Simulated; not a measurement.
**SnSeS (P3m1), a sublattice moved along a line**

The calculation used an electronic-structure code, DFT LDA, scalar-relativistic, plane waves, PAW. Settings: plane waves to 420 eV, k-mesh 9×9×4 (Γ-centred), Gaussian smearing 0.05 eV. No spin polarisation. Energies are free energies at this smearing, counted from the undisturbed cell; pressure is positive in compression.

Zero of the scan (as given, not relaxed at this level; it stands at -2.3 GPa, and it needn't be the usual structure):

```
Sn Se S
1.0
     3.76020    0.00000    0.00000
    -1.88010    3.25643    0.00000
     0.00000    0.00000    6.36403
Sn Se S
1 1 1
Direct
  0.33333 0.66667 0.00765
  0.00000 0.00000 0.75771
  0.66667 0.33333 0.23464
```

The cell holds layers and no dispersion correction was added, so their binding is poorly described.

Every Se atom is moved by x along the Cartesian unit vector (-0.699, -0.403, 0.591); the cell and all other atoms stay fixed.

```tsv
x (Å)	ΔE (meV/cell)	force along x on the moved atoms (eV/Å)	pressure (GPa)	gap on the mesh (eV)
-0.1000	28.5	0.50	?	?
-0.0500	8.7	0.29	-2.8	0.69
0.0000	0.0	0.05	-2.3	0.87
0.0250	0.5	-0.09	-2.0	0.90
0.0750	12.8	-0.41	-1.4	0.95
0.1000	25.3	-0.59	-1.0	0.97
```

Question: Give the withheld values.

Answer: pressure (GPa) at x (Å) = -0.1000: -3.3; gap on the mesh (eV) at x (Å) = -0.1000: 0.48.

Run times: 6 of the runs behind this (LDA single point; inputs of 3 atoms) took 6.7 to 15 s of wall time each (median 14 s), on one thread (processor not recorded). The program was a development build.
